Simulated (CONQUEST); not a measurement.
Wanted: the native input for a CONQUEST 1.3 run.

* Task: single point
* Functional: PBE
* Potentials or basis: PseudoDojo NC PBE, DZ, grid cutoff 120 Ha
* k mesh: 8 × 8 × 6
* Occupations: fermi-dirac, width 0.05 eV
* Spin: no spin polarisation
* Solver: diagonalisation
* SCF tolerance: 1e-06

The system is Pd.

```xyz
2
Lattice="2.7528 0.0000 0.0000 0.0000 2.7528 0.0000 0.0000 0.0000 3.8930" Properties=species:S:1:pos:R:3 pbc="T T T"
Pd    0.0000    0.0000    0.0000
Pd    1.3764    1.3764    1.9465
```

One way to write it, as run:

Conquest_input

```
IO.Title Pd
IO.Coordinates coords.dat
IO.FractionalAtomicCoords T
IO.Iprint 2
IO.Iprint_init 1
General.NumberOfSpecies 1
General.PseudopotentialType hamann
AtomMove.TypeOfRun static
AtomMove.FullStress T
Grid.GridCutoff 120
DM.SolutionMethod diagon
Diag.MPMesh T
Diag.GammaCentred T
Diag.MPMeshX 8
Diag.MPMeshY 8
Diag.MPMeshZ 6
Diag.kT 0.00183747
minE.SCTolerance 1e-6
SC.MaxIters 100
IO.AtomChargeOutput T
%block ChemicalSpeciesLabel
1 106.420 Pd
%endblock
```

coords.dat

```
    5.2019751461     0.0000000000     0.0000000000
    0.0000000000     5.2019751461     0.0000000000
    0.0000000000     0.0000000000     7.3567038032
2
  0.0000000000   0.0000000000   0.0000000000 1 T T T
  0.5000000000   0.5000000000   0.5000000000 1 T T T
```

Potentials or basis: PseudoDojo NC PBE, DZ, grid cutoff 120 Ha.

Launch:

```console
$ Conquest
```

It gave:

```json
{
  "Pressure": "6.6 GPa",
  "Band gap on the k mesh": "none (metal or under the smearing width)"
}
```

Caveat: the atomic basis is small; the basis of atomic orbitals isn't converged, which shifts pressures, moduli and gaps; the run breaks the cell's symmetry a little.

It took 32 s on 1 thread of Intel(R) Xeon(R) 6975P-C (Granite Rapids), with other jobs on the host, peak memory 0.51 GiB.
